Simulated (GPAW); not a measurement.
The system is HfN.

```
Hf N
1.0
     0.00000    2.25600    2.25600
     2.25600    0.00000    2.25600
     2.25600    2.25600    0.00000
Hf N
1 1
Direct
  0.00000 0.00000 0.00000
  0.50000 0.50000 0.50000
```

```yaml
Program: GPAW 26.7.0
Task: relaxation of cell and atoms
Functional: PBEsol
Dispersion: D3(BJ)
Potentials_or_basis: PAW data sets generated in the run's folder for this functional
Cutoff: 800 eV
Basis: pw
k_mesh: 10 × 10 × 10
Occupations: fermi-dirac, width 0.05 eV
Spin: no spin polarisation
```

At the start: pressure -7.1 GPa; volume 11.48 Å³/atom.

Problem. Where does the relaxation end?

Solution. Over 3 steps the energy falls by 5.2 meV/atom and the volume is 11.20 Å³/atom (-2.5 %); space group Fm-3m (No. 225, to 0.05 Å).

Step by step:
```tsv
step	energy change (eV)	largest force (eV/Å)	pressure (GPa)	volume (Å³)
1	0.0000	0.0000	-7.08	22.96
2	-0.0077	0.0000	-4.03	22.72
3	-0.0104	0.0000	0.12	22.40
```

Final structure:
```
CELL_PARAMETERS angstrom
0.00000 2.23735 2.23735
2.23735 0.00000 2.23735
2.23735 2.23735 0.00000
ATOMIC_POSITIONS crystal
Hf 0.00000 0.00000 0.00000
N 0.50000 0.50000 0.50000
```

Caveat: the real-space grid changes only in steps as the cell moves; pairwise dispersion overbinds metals, which lowers pressure and volume.

Timing: the PBEsol+D3(BJ) cell relaxation behind this (2 atoms in its input) took 67 s of wall time on one thread of Arm Neoverse V1. The host was shared, so the time is rough.
